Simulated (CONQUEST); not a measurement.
Runs of CONQUEST 1.3 on SnP. Symmetry: I4mm, No. 107, tetragonal system. The conventional cell has a = 3.841 Å, b = 3.841 Å, c = 6.070 Å, α = 90.00°, β = 90.00°, γ = 90.00°. Around Sn (site symmetry 4mm) lie 5 P at 2.61 to 2.75 Å. P (site symmetry 4mm) is surrounded by 5 Sn at 2.61 to 2.75 Å. The cell comes from a database or a generator and needn't be the stable form of this composition.

```csv
task,level,potentials or basis,spin,cell,k mesh,smearing,gap on the mesh (eV),pressure (GPa),moment (μB),largest force (eV/Å)
single point,LDA-GTH,"PseudoDojo NC LDA, SZ, grid cutoff 100 Ha",off,"atoms moved at random, drawn with an rms of 0.05 Å",5 × 5 × 3,fermi-dirac 0.027 eV,none,6.4,-,0.98
band structure,PBEsol,"PseudoDojo NC PBEsol, DZP, grid cutoff 80 Ha","collinear, ferrimagnetic start","atoms moved at random, drawn with an rms of 0.05 Å",6 × 6 × 4,fermi-dirac 0.027 eV,-,-,0.00,-
single point,BLYP,"PseudoDojo NC PBE, SZP, grid cutoff 100 Ha","collinear, random start",as given,5 × 5 × 3,fermi-dirac 0.05 eV,none,9.3,0.00,(a)
single point,PBEsol,"PseudoDojo NC PBEsol, DZP, grid cutoff 80 Ha","collinear, ferrimagnetic start","atoms moved at random, drawn with an rms of 0.05 Å",6 × 6 × 4,fermi-dirac 0.027 eV,none,-1.4,0.00,0.25
```

Estimate the missing entries.

(a) 0.37.

Caveats: the basis of atomic orbitals isn't converged, which shifts pressures, moduli and gaps; the box holds several primitive cells, so bands are folded and the points are those of the box's own zone (some runs); the atomic basis is small (some runs); spin-orbit coupling is left out, which moves the levels of the heavy elements (some runs); the potentials were made for another functional, which shifts forces and pressure (some runs).

A k mesh can miss the band edges, and the runs leave out spin-orbit coupling on Sn.

A gap of «none» marks a metal or a gap under the smearing width.

Wall-clock times: LDA-GTH single point, 13 s; PBEsol band structure, 15 s; BLYP single point, 48 s; PBEsol single point, 1.8 min. They ran on one thread of Intel Xeon Platinum 8259CL (Skylake/Cascade Lake). Launch command of the longest: `Conquest`. Each time covers all that its run computed. The hosts were shared, so the times are rough.
